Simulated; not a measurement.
# SrMg2As2: an axial (c/a) deformation path

One table from this session's results is given with a row withheld; the runs are named, their logs left out.

Computed with an electronic-structure code (DFT PBE, scalar-relativistic, plane waves, PAW, unless a step's input says otherwise).

## The starting structure

It takes space group P-3m1 (No. 164, trigonal). Conventional cell: a = 4.417 Å, b = 4.417 Å, c = 7.415 Å, α = 90.00°, β = 90.00°, γ = 120.00°. Sr (site symmetry -3m) is surrounded by 6 As at 3.21 Å. Mg (site symmetry 3m) is surrounded by 4 As at 2.67 to 2.72 Å. Around As (site symmetry 3m) lie 4 Mg at 2.67 to 2.72 Å and 3 Sr at 3.21 Å.

As a file:

```xyz
5
Lattice="4.4166 0.0000 0.0000 -2.2083 3.8249 0.0000 0.0000 0.0000 7.4151" Properties=species:S:1:pos:R:3 pbc="T T T"
Sr    0.0000    0.0000    0.0000
Mg    2.2083    1.2750    2.7505
Mg    0.0000    2.5500    4.6646
As    0.0000    2.5500    1.9474
As    2.2083    1.2750    5.4677
```

It goes back to an entry of the Materials Project, which need not be the stable form.

The cell is taken as given, not relaxed at this level.

The first run:

At fixed volume and fractional coordinates, lengths along (0.000, 0.000, 1.000) are scaled against those across it; ρ is that ratio over its starting value.

input.yaml reads:

```yaml
crystal:
  lattice:
    - [4.6625066106, 0.0, 0.0]
    - [-2.3312533053, 4.0378491701, 0.0]
    - [0.0, 0.0, 6.6537388831]
  atoms:
    - { symbol: Sr, position: [0.0, 0.0, 0.0] }
    - { symbol: Mg, position: [0.6666666667, 0.3333333333, 0.37093538] }
    - { symbol: Mg, position: [0.3333333333, 0.6666666667, 0.62906462] }
    - { symbol: As, position: [0.3333333333, 0.6666666667, 0.26262806] }
    - { symbol: As, position: [0.6666666667, 0.3333333333, 0.73737194] }
basis:
  ecutwfc: 420
kpoints:
  mp_grid: { grid: [9, 9, 4] }
hamiltonian:
  xc: pbe
scf:
  occupations: { method: gaussian, width: 0.05 }
output:
  forces: true
  stress: true
  eigenvalues: true
```

Among the steps run: ρ = 0.850; Point ρ = 1.200; Point ρ = 0.920; At ρ = 1.100; ρ = 0.960.

One table of the session follows, with a row left open; its other results are not shown here.

Collected from the runs (energy zero: the undisturbed cell):

| ρ | ΔE (meV/atom) | pressure (GPa) | gap on the mesh (eV) |
| --- | --- | --- | --- |
| 0.850 | 111.8 | 1.9 | 0.84 |
| 0.920 | 28.5 | 1.1 | 1.05 |
| 0.960 | 6.6 | 0.9 | 1.21 |
| 1.000 | 0.0 | 0.8 | 1.38 |
| 1.100 | ? | ? | ? |
| 1.200 | 133.8 | 2.2 | 0.28 |

**Question.** Estimate the row for ρ = 1.100.

Worked estimate for «ΔE (meV/atom)». A straight line through the neighbours (1.000, 0.0) and (1.200, 133.8) gives 0.0 + (133.8 − 0.0) × (1.100 − 1.000) / (1.200 − 1.000) = 66.9; a parabola fitted to 3 rows on both sides gives 32.2.

As computed: ΔE (meV/atom): 37.1; pressure (GPa): 1.3; gap on the mesh (eV): 1.07. In «ΔE (meV/atom)» the line misses by +29.8 and the parabola by -4.9.

Time and hardware: 5 of the runs behind this (PBE single point; inputs of 5 atoms) took 10 to 12 s of wall time each (median 11 s), on one thread (processor not recorded). The program was a development build.
